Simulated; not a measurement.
# Charge transition levels of the Si on the Al site in AlGaN$_{2}$, term by term

Theory: DFT PBE, scalar-relativistic, plane waves, PAW. Settings: 420 eV cutoff, 3×3×3 k-mesh, Gaussian smearing of 0.01 eV, collinear spin in charge 0 alone.

Host crystal, relaxed:

```yaml
crystal:
  lattice:
    - [3.16827, 0.00000, 0.00000]
    - [0.00000, 3.16827, 0.00000]
    - [0.00000, 0.00000, 4.46314]
  atoms:
    - { symbol: Al, position: [0.50000, 0.50000, 0.50000] }
    - { symbol: Ga, position: [0.00000, 0.00000, 0.00000] }
    - { symbol: N, position: [0.50000, 0.00000, 0.73827] }
    - { symbol: N, position: [0.00000, 0.50000, 0.26173] }
```

The Si on the Al site was set at (0.500, 0.500, 0.500) of the host cell, in a supercell of 16 sites (179 Å³), relaxed at fixed cell in each charge q. The host's Kohn–Sham gap is 2.65 eV and its static dielectric constant 9.6 (mean). For each charge: the supercell's free energy over the neutral one with q electrons exchanged at the valence band top, F(q) − F(0) + qE_v; the image-charge term; and the term that aligns the potential far from the defect with the host's.

```tsv
q	F(q) − F(0) + qE_v (eV)	image charge (eV)	alignment (eV)
+1	-3.703	0.383	0.113
0	0.000	0.000	0.000
-1	4.150	0.383	-0.239
```

Q: Add the terms and find the levels between neighbouring charges, ε(q/q′) = [A(q′) − A(q)]/(q − q′), with and without the two corrections.

A: A(q): -3.207 eV for +1, 0.000 eV for 0, 4.294 eV for -1.
| level | corrected (eV over E_v) | uncorrected (eV) |
| --- | --- | --- |
| (+1/0) | 3.21 | 3.70 |
| (0/-1) | 4.29 | 4.15 |

As a check, a point charge in a simple cubic cell of this volume has q²αe²/(2εL) = 0.376 q² eV (e² = 14.40 eV Å, α = 2.837, L = 5.64 Å); the shape of the real cell can change it somewhat. The term grows as q², so it pushes donor levels down and acceptor levels up. The program doubts the alignment for q = +1, -1, so levels beside it are uncertain by about that term.

Q: Which of these charges is lowest with the Fermi level at the valence band top, at mid-gap and at the conduction band bottom?

A: The line A(q) + qE_F that lies lowest gives the charge: +1 at E_F = 0.00 eV, +1 at E_F = 1.32 eV, +1 at E_F = 2.65 eV. (+1/0) and (0/-1) fall outside this Kohn–Sham gap, so the change of charge isn't reached within it; the real gap is usually wider and may hold a localised level, while a level that comes from a carrier in the host's bands only marks the band edge and moves with it. In charge 0, -1 the cell has partly filled levels, from a carrier spread over the host's bands, a defect level that the small cell broadens into a band, or a degenerate defect level that the symmetric start can't split, so the levels beside it are doubtful. In charge 0 the extra carrier may sit in the host's bands, sampled away from their edge; a term of -0.56 eV would put the level beside it at that edge (it also undoes corrections that don't apply to a spread carrier) and isn't included above. In charge -1 the extra carrier may sit in the host's bands, sampled away from their edge; a term of -2.21 eV would put the level beside it at that edge (it also undoes corrections that don't apply to a spread carrier) and isn't included above. Charges beyond those computed could lie lower near the band edges.

Q: The neutral defect forms at 2.34 eV with atoms taken from and returned to the elements. What are the formation energies at those three Fermi levels, and what share of sites would hold the defect at 1200 K with E_F at mid-gap, if the host still stood at that temperature?

A: E_f = E_f(0) + A(q) + qE_F = -0.87, 0.46, 1.78 eV. In the dilute limit the share is exp(−E_f/k_BT) = exp(−0.457/0.1034) = 0.012, leaving out degeneracy and vibrational entropy. A negative value marks a Fermi level that can't be reached at these chemical potentials: the defect would form first and pull it back. Both elements stand at their elemental potentials, a limit that the host or competing compounds often put out of reach. The small cell and the narrow Kohn–Sham gap leave errors of tenths of an eV or more, which change the share by orders of magnitude.

Cost: 4 runs of about 3.8 core-minutes in all, on Arm Neoverse V1 (shared hosts).